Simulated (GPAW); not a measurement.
Crystal: GeI2.

```xyz
3
Lattice="4.1300 0.0000 0.0000 -2.0650 3.5767 0.0000 0.0000 0.0000 6.7900" Properties=species:S:1:pos:R:3 pbc="T T T"
I     2.0650    1.1922    5.0925
I     0.0000    2.3845    1.6975
Ge    0.0000    0.0000    0.0000
```

| Item | Value |
| --- | --- |
| Program | GPAW 26.7.0 |
| Task | relaxation of cell and atoms |
| Functional | PBEsol |
| Potentials or basis | PAW data sets generated in the run's folder for this functional |
| Cutoff | 600 eV |
| Basis | pw |
| k mesh | 8 × 8 × 4 |
| Occupations | fermi-dirac, width 0.05 eV |
| Spin | no spin polarisation |

At the start: pressure 1.9 GPa; volume 33.43 Å³/atom.

Question: How do energy, volume and symmetry change on relaxing?

Answer: Over 8 steps the energy falls by 9.9 meV/atom and the volume is 35.01 Å³/atom (+4.7 %); space group P-3m1 (No. 164, to 0.05 Å).

Step by step:
```
step  energy change (eV)  largest force (eV/Å)  pressure (GPa)  volume (Å³)
   1              0.0000                0.2992            1.86       100.30
   2             -0.0083                0.2441            1.56       100.86
   3             -0.0288                0.0214            0.16       103.81
   4             -0.0289                0.0341            0.08       104.01
   5             -0.0290                0.0399            0.04       104.17
   6             -0.0293                0.0435           -0.04       104.54
   7             -0.0296                0.0343           -0.08       104.89
   8             -0.0298                0.0158           -0.05       105.03
```

Final structure:
```xyz
3
Lattice="4.2014 0.0000 0.0000 -2.1007 3.6385 0.0000 0.0000 0.0000 6.8707" Properties=species:S:1:pos:R:3 pbc="T T T"
I     2.1007    1.2128    5.1387
I     0.0000    2.4257    1.7320
Ge    0.0000    0.0000    0.0000
```

Caveat: the real-space grid changes only in steps as the cell moves; this functional lacks dispersion, which binds the layers, so the pressure and a relaxed spacing across them are unreliable.

Run time: the PBEsol cell relaxation behind this (3 atoms in its input) took 4.8 min (wall time) on one thread of Arm Neoverse V1. The host was shared with other jobs, which can slow a run.
